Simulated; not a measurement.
WSBr4: Field gradients at the nuclei

The cell is a COD entry, ions relaxed with PBE at fixed cell.

Space group P2_1/c (No. 14); a = 9.6420, b = 6.0240, c = 12.7760 Å, β = 109.17°.

```
site  Wyckoff  site symmetry       x       y       z
   W       4e              1  0.7633  0.0593  0.9558
   S       4e              1  0.6110  0.2821  0.9828
 Br9       4e              1  0.6056  0.7857  0.8285
Br13       4e              1  0.9930  0.2446  0.0776
Br17       4e              1  0.8066  0.2351  0.7962
Br21       4e              1  0.7912  0.7891  0.1068
```

One atom of each set is listed.

The numbers come from a DFT calculation (PBE, plane waves and PAW, scalar-relativistic, 420 eV cutoff, Γ-centred 3×5×3 k-points, Fermi–Dirac smearing 0.02 eV).

C_Q = eQV_zz/h, which is 24.18 MHz for Q = 1 b and V_zz = 10²¹ V/m²; η = (V_xx − V_yy)/V_zz. ν_Q = 3|C_Q|/[2I(2I − 1)].

³³S: I = 3/2, Q = -69.40 mb; ⁸¹Br: I = 3/2, Q = 257.9 mb. Quadrupole moments are those of Pyykkö's year-2017 table.

Q: Which values are expected at the nuclei?

A: 

| site | atoms | first shell | C_Q (MHz) | η | ν_Q (MHz) |
| --- | --- | --- | --- | --- | --- |
| S | 4 | 1 W at 2.10 Å | 11.8 | 0.33 | 5.89 |
| Br9 | 4 | 1 W at 2.46 Å | 180 | 0.13 | 89.9 |
| Br13 | 4 | 1 W at 2.51 Å; also 1 W at 3.12 Å | 166 | 0.47 | 82.8 |
| Br17 | 4 | 1 W at 2.45 Å | 171 | 0.33 | 85.7 |
| Br21 | 4 | 1 W at 2.47 Å | 172 | 0.28 | 86.1 |

At S, Br9, Br13, Br17 and Br21 V_zz points along its bond to W (within 5°) in each case.

W has no stable isotope with a ground-state quadrupole moment in the table, so these sites are left out.

Without spin–orbit coupling the gradients at and beside W can be off by some per cent, at some sites by more.

The relaxation (7 steps) took 4.3 min of wall time (4.2 min of CPU time) and 1.6 GiB at its peak, on 1 thread of Intel Xeon 6975P-C (Granite Rapids) (x86_64; 48 cores open to the job, memory cap 3.0 GiB, no GPU), a shared host with a load of 0.3 a core.
